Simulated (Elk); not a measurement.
**Bands of Nb**

```
CELL_PARAMETERS angstrom
-1.65882 1.65882 1.65882
1.65882 -1.65882 1.65882
1.65882 1.65882 -1.65882
ATOMIC_POSITIONS crystal
Nb 0.00000 0.00000 0.00000
```

Structure from Materials Project entry mp-75 (possibly hypothetical), not relaxed further.

Spin polarisation is left out, and whether a magnetic state lies lower isn't shown here.

All numbers below come from DFT, PBE, all-electron APW+lo, Dirac cores, scalar-relativistic bands (Elk 11.2.3 with local patches).

Numerical set-up: a Γ-centred 12×12×12 k mesh, Fermi–Dirac smearing of 0.0544 eV, R·Kmax = 8 on the mean sphere radius, lmax = 10, no spin polarisation; no run of a second program bears this one out, and levels, gaps and moments can depend on Elk's basis and start.

Points in fractions of the reciprocal vectors of this cell: Γ (0, 0, 0), H (0.5, -0.5, 0.5), N (0, 0, 0.5), P (0.25, 0.25, 0.25). The path joins them by straight lines in the order Γ–H–N–Γ–P–H–P–N; legs that retrace an earlier one aren't tabulated. Energies are in eV from the Fermi level.

Is there a gap?

none: with an odd electron count and no spin polarisation the bands can't all be full, a metal in this set-up (spin order or a larger cell could open a gap).

List the levels between -5 and 5 eV at the symmetry points.


Γ: 0.39 (×3), 3.25 (×2)
H: -3.63 (×2)
N: -3.65, -1.60, 2.25, 3.28, 3.96
P: -1.07 (×3), 4.08 (×2)

Timing: the Elk run behind this took 21 s of wall time on one thread of Intel Xeon 6975P-C (Granite Rapids). Launch command: `OMP_NUM_THREADS=1 elk`. The host was shared with other jobs, which can slow a run.
